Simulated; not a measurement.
# LuCuSe2, space group P3m1: a charge-density difference against the sublattices

Computed with the Python package of the program (0.2.0).

Script `drho_lucuse2.py`:
```python
"""Density of LuCuSe2 less that of its sublattices."""

import argparse

import dft
import numpy as np

parser = argparse.ArgumentParser(description="Density of LuCuSe2 less that of its sublattices.")
parser.add_argument("--xc", default="pbesol", help="exchange-correlation functional")
parser.add_argument("--vdw", default="D4", help="dispersion correction")
parser.add_argument("--filling", required=True, help="how the bands are filled")
parser.add_argument("--sigma", type=float, default=0.1, help="smearing width (eV)")
parser.add_argument("--cutoff", type=float, required=True, help="plane-wave cutoff (eV)")
parser.add_argument("--kgrid", type=int, nargs=3, default=[6, 6, 4], help="k-point sampling")
args = parser.parse_args()

VECTORS = np.array([
    [4.012796, 0.0, 0.0],
    [-2.006398, 3.475183, 0.0],
    [0.0, 0.0, 6.353374],
])
SITES = [
    ("Lu", [0.0, 0.0, 0.798511]),
    ("Cu", [2 / 3, 1 / 3, 0.188514]),
    ("Se", [1 / 3, 2 / 3, 0.064898]),
    ("Se", [2 / 3, 1 / 3, 0.567276]),
]


def build(cell):
    crystal = dft.Crystal(lattice=dft.Lattice.of(cell))
    for symbol, position in SITES:
        crystal = crystal.atom(symbol, position)
    return crystal


def main() -> None:
    # one cutoff and one grid for all runs, so that the fields can be subtracted
    def solve(crystal):
        return (
            crystal.calculation()
            .functional(args.xc, dispersion=args.vdw)
            .occupations(args.filling, width=args.sigma)
            .basis(args.cutoff, grid_basis="typed")
            .kpoints(*args.kgrid)
            .density()
            .run(threads=1)
        )


    whole = solve(build(VECTORS))
    difference = whole.density().channels[0].density_e_per_ang3.copy()
    binding = whole.report["free_energy_ev"]
    for element in ["Lu", "Cu", "Se"]:
        part = dft.Crystal(lattice=dft.Lattice.of(VECTORS))
        for symbol, position in SITES:
            if symbol == element:
                part = part.atom(symbol, position)
        alone = solve(part)
        difference -= alone.density().channels[0].density_e_per_ang3
        binding -= alone.report["free_energy_ev"]
        print(f"{element} sublattice: {alone.report['n_electrons']:g} electrons, {alone.report['n_iterations']} iterations")

    voxel = abs(np.linalg.det(VECTORS)) / difference.size
    print(f"energy of the crystal less its unpolarised sublattices: {binding / len(SITES):.4f} eV/atom")
    print(f"net charge of the difference {difference.sum() * voxel:.5f} e, charge rearranged {0.5 * np.abs(difference).sum() * voxel:.3f} e")
    print(f"extremes {difference.min():.4f} and {difference.max():.4f} e/A^3")
    for (symbol, position) in SITES:
        index = tuple(int(round(p * n)) % n for p, n in zip(position, difference.shape))
        print(f"  change of the pseudo-density at the grid point nearest {symbol}: {difference[index]:+.4f} e/A^3")


if __name__ == "__main__":
    main()
```

`python drho_lucuse2.py --filling fermi_dirac --cutoff 460.0` gives:
```text
Lu sublattice: 25 electrons, 8 iterations
Cu sublattice: 19 electrons, 7 iterations
Se sublattice: 32 electrons, 7 iterations
energy of the crystal less its unpolarised sublattices: -3.8205 eV/atom
net charge of the difference -0.00000 e, charge rearranged 0.948 e
extremes -0.4697 and 0.1188 e/A^3
  change of the pseudo-density at the grid point nearest Lu: -0.1220 e/A^3
  change of the pseudo-density at the grid point nearest Cu: -0.4675 e/A^3
  change of the pseudo-density at the grid point nearest Se: -0.0581 e/A^3
  change of the pseudo-density at the grid point nearest Se: -0.0888 e/A^3
```

Reading the output:
- Grid values close to the nuclei reflect the PAW or pseudopotential construction, not the all-electron fields.
- This cell is a computed structure, which may not be the phase found in nature.
- Charge moved counts every rearrangement, bonding and polarisation too, and is no transfer between atoms; the bare sublattices are artificial references. Values near the nuclei depend on the potentials.
- Timing: 18 s on 1 thread of Arm Neoverse V2 (shared host), peak memory 0.45 GiB.
